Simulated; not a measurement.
## Ti2AlC: moving C off its site

Ti2AlC, P6_3/mmc, a = 3.038 Å, c = 13.637 Å. The structure is a Materials Project entry; whether it is the stable form wasn't checked. The program: PBEsol, PAW, 420 eV, Γ-centred 18×18×4 mesh on 8 atoms, Gaussian smearing 0.15 eV; no spin polarisation.

```
CELL_PARAMETERS angstrom
3.03791 0.00000 0.00000
-1.51895 2.63091 0.00000
0.00000 0.00000 13.63650
ATOMIC_POSITIONS crystal
Ti 0.33333 0.66667 0.08328
Ti 0.66667 0.33333 0.58328
Ti 0.66667 0.33333 0.91672
Ti 0.33333 0.66667 0.41672
Al 0.33333 0.66667 0.75000
Al 0.66667 0.33333 0.25000
C 0.00000 0.00000 0.00000
C 0.00000 0.00000 0.50000
```

Atom 7 (C) moves by x along the unit vector (-0.500, -0.866, 0.000), with its periodic images; all else is held. y is the free energy of the cell over the start, F the force along the path summed over the moved atoms. Symmetry makes y even in x.

| x (Å) | y (meV) | F (eV/Å) |
| --- | --- | --- |
| -0.600 | 3056.6 | 9.74 |
| -0.300 | 782.1 | 5.20 |
| 0.000 | 0.0 | 0.00 |
| 0.075 | 49.0 | -1.31 |
| 0.150 | 195.9 | -2.61 |
| 0.225 | ? | ? |
| 0.375 | 1219.3 | -6.45 |
| 0.450 | 1748.6 | -7.65 |
| 0.525 | 2363.7 | -8.73 |

Task: Fit y = c2 x² + c4 x⁴ to the energies of the other rows, give the force constant, and predict energy and force of the missing row.

Result: Least squares on the rows shown. y = 8796.1 x² − 835.07 x⁴. The force constant is 2 c2 = 17.6 eV/Å² (for all images moving together, not for a lone atom). The force −dy/dx at the missing row is -3.92 eV/Å (computed -3.91). At x = 0.225 the fit asked for gives 443.2 meV. The run gave 440.5 meV, so the fit is 2.7 meV too high, within twice the rms miss on the fitted rows (1.9 meV).

Cost: 9 runs of about 6.3 core-minutes in all, on AMD EPYC 9R45 (Zen 5) (shared hosts).